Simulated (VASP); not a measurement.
The system is BeSe.

```
Se Be
1.0
     0.00000    2.53500    2.53500
     2.53500    0.00000    2.53500
     2.53500    2.53500    0.00000
Se Be
1 1
Direct
  0.75000 0.75000 0.75000
  0.00000 0.00000 0.00000
```

Base run:

- Program: VASP 6.6.1
- Functional: PBE0
- Potentials or basis: VASP PAW PBE potentials, release 64 (Se, Be)
- Cutoff: 520 eV
- k mesh: 6 × 6 × 6
- Occupations: gaussian, width 0.02 eV
- Spin: no spin polarisation

Its results: band gap on the k mesh 4.06 eV, indirect (least direct gap 6.49 eV); pressure 3.9 GPa.

Task: The run is repeated on the same cell with these changes: functional from PBE0 to HSE03. What comes out?

Result: Band gap on the k mesh 3.19 eV, indirect (least direct gap 5.61 eV); pressure 4.0 GPa.

Caveats: the PAW data sets were made with another functional, which shifts forces and pressure a little.

Wall-clock times with 2 atoms in the input: PBE0 band structure, 2 min; HSE03 band structure, 2.4 min. They ran on 4 MPI ranks of Intel Xeon 6975P-C (Granite Rapids). The times give a sense of scale, and aren't a controlled comparison. The hosts were shared, so the times are rough.
